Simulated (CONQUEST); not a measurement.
Crystal: PbSe (Clausthalite).

```
Pb Se
1.0
     4.32841    0.00000    0.00000
     0.00000    4.32841    0.00000
     0.00000    0.00000    6.12130
Pb Se
2 2
Cartesian
  0.0000 0.0000 0.0000
  2.1642 2.1642 3.0606
  0.0000 0.0000 3.0606
  2.1642 2.1642 0.0000
```

Base run:

* Program: CONQUEST 1.3
* Functional: PBE
* Potentials or basis: PseudoDojo NC PBE, DZP, grid cutoff 120 Ha
* k mesh: 6 × 6 × 5
* Occupations: fermi-dirac, width 0.05 eV
* Spin: no spin polarisation

Its results: pressure 2.9 GPa.

Problem. The run is repeated on the same cell with these changes: potentials or basis from PseudoDojo NC PBE, DZP, grid cutoff 120 Ha to PseudoDojo NC PBE, DZ, grid cutoff 120 Ha. What comes out?

Solution. Pressure 4.2 GPa.

Caveats: the basis of atomic orbitals isn't converged, which shifts pressures, moduli and gaps; the run breaks the cell's symmetry a little; the box holds several primitive cells, so bands are folded and the points are those of the box's own zone (some runs); the atomic basis is small (some runs).

Run times: of two timed runs behind this (PBE single point), the shorter needed 25 s of wall time and the longer 51 s, on one thread of Intel Xeon 6975P-C (Granite Rapids) or Intel Xeon Platinum 8488C (Sapphire Rapids). Launch command: `Conquest`. The hosts were shared, so the times are rough.
